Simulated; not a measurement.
Two runs on ThSb

The cell is COD entry 9008745, as deposited and not checked against the literature; nothing was relaxed.

First run: DFT, PBE, all-electron PAW with datasets made for the crystal, scalar-relativistic.

```yaml
crystal:
  lattice:
    - [0.0, 3.159, 3.159]
    - [3.159, 0.0, 3.159]
    - [3.159, 3.159, 0.0]
  atoms:
    - { symbol: Th, position: [0.0, 0.0, 0.0] }
    - { symbol: Sb, position: [0.5, 0.5, 0.5] }
kpoints:
  mp_grid: { grid: [10, 10, 10] }
  band_path:
    path:
      - [0.0, 0.0, 0.0]
      - [0.5, 0.0, 0.5]
      - [0.625, 0.25, 0.625]
      - [0.375, 0.375, 0.75]
      - [0.0, 0.0, 0.0]
      - [0.5, 0.5, 0.5]
      - [0.5, 0.25, 0.75]
      - [0.5, 0.0, 0.5]
    npoints: 8
scf:
  occupations: { method: fermi_dirac, width: 0.05 }
hamiltonian:
  xc: pbe
  pseudopotentials: { kind: all_electron, datasets: crystal }
output:
  forces: true
  stress: true
  eigenvalues: true
  efg: { contact_densities: true }
```

Result: converged; pressure 2.12 GPa; 9 SCF iterations.

No spin–orbit coupling, which matters for the heavy atoms here.

The input is then changed:

```diff
@@ -23,5 +23,5 @@
   occupations: { method: fermi_dirac, width: 0.05 }
 hamiltonian:
-  xc: pbe
+  xc: revpbe
   pseudopotentials: { kind: all_electron, datasets: crystal }
 output:
```

(1) Predict the outcome of the changed run.

Results:

(1) It converged; pressure 3.18 GPa; 10 SCF iterations.

Two timed runs behind this (inputs of 2 atoms) took 13 s of wall time each, on one thread of Intel Xeon Platinum 8559C (Emerald Rapids). Launch command: `dft run input.yaml --threads 1 --pin off --max-ram 2048MiB --backend cpu --events-out ev --progress --plain --runs-dir out`. The hosts were shared, so the times are rough. The program was a development build.
